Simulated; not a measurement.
Runs of the program on CsH. The structure is cubic, space group Fm-3m (No. 225). The conventional cell has a = 6.376 Å, b = 6.376 Å, c = 6.376 Å, α = 90.00°, β = 90.00°, γ = 90.00°. Cs (site symmetry m-3m) has 6 H at 3.19 Å as nearest neighbours. Around H (site symmetry m-3m) lie 6 Cs at 3.19 Å.

```tsv
screening (1/Å)	gap on the mesh (eV)	pressure (GPa)
0.2	3.28	0.1
0.6	2.63	0.1
0.4	(b)	0.1
0.15	(a)	0.1
0.1	3.59	0.1
```

Alike in all rows: task single point; level HSE06 form with a typed share of exact exchange; potentials or basis built-in PAW; no spin polarisation; cell as given; k mesh 4 × 4 × 4; cutoff (eV) 420; smearing fermi-dirac 0.05 eV; the mesh is coarse, so values aren't converged.

Question: Fill in the values left out.

Answer: (a) 3.43; (b) 2.86.

Caveats: all runs use coarse meshes; spin-orbit coupling is left out, which moves the levels of the heavy elements; the PAW data sets come from PBE, with cores solved anew for the run's functional, which leaves a small shift of forces and pressure; the thresholds are loose for stress.

A k mesh can miss the band edges, and the runs leave out spin-orbit coupling on Cs.

Time and hardware: 5 timed runs behind this (inputs of 2 atoms) needed 8 to 8.1 s of wall time each (median 8 s), on 2 threads of Arm Neoverse V2. Launch command: `dft run input.yaml --threads 2 --pin off --max-ram 5632MiB --backend cpu --events-out ev --progress --plain --runs-dir out`. The hosts were shared, and the program was a development build.
